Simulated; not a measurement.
**YGa$_{2}$: what symmetry allows forces and stress to be**

```xyz
3
Lattice="4.3252 -0.0136 -0.0224 -2.1744 3.7389 -0.0224 -0.0219 -0.0380 4.1541" Properties=species:S:1:pos:R:3 pbc="T T T"
Y    -0.1654   -0.2865   -0.0382
Ga   -0.0400    2.6723    2.0737
Ga    2.3343    1.3015    2.0737
```

Method: DFT PBE, scalar-relativistic, plane waves, PAW.

Plane waves to 420 eV, a k mesh through Γ of 10×10×10 on the computed 3-atom cell and Gaussian smearing (0.10 eV); no spin polarisation.

This distorted cell has space group Cm, with 2 operations.

Question: Without a calculation: in which directions can each atom feel a force?

Answer: A force must be left unchanged by every operation that keeps its atom in place, so it lies in the space that those operations leave fixed. Atoms that the group maps onto each other feel forces of one size.
| atom | site symmetry | operations at the site | equivalent to atom | allowed force (Cartesian) |
| --- | --- | --- | --- | --- |
| Y1 | m | 2 | 1 | in the plane normal to (0.87, -0.50, 0.00) |
| Ga2 | 1 | 1 | 2 | any direction |
| Ga3 | 1 | 1 | 2 | any direction |

That leaves 5 independent force components of 9, tied by 2 conditions that the forces sum to zero, so 3 remain. A relaxation in this cell that keeps the symmetry moves the atoms in these directions alone.

Question: And the stress tensor?

Answer: It must be invariant under the point group, which leaves 4 independent components. Linear relations between components hold in this frame.

Question: Do the computed values obey this?

Answer: Yes. Forces (eV/Å):
```
Y1   0.732  1.268  0.489
Ga2  0.530 -1.151 -0.244
Ga3 -1.262 -0.117 -0.244
```

Stress (GPa, compression positive, xx yy zz yz xz xy): -2.58 0.96 2.19 1.54 0.89 3.06. The program imposes the same operations on density, forces and stress, so this confirms the analysis and is no independent test of the calculation.

Timing: the PBE single point behind this (3 atoms in its input) took 25 s of wall time on one thread (processor not recorded). The program was a development build.
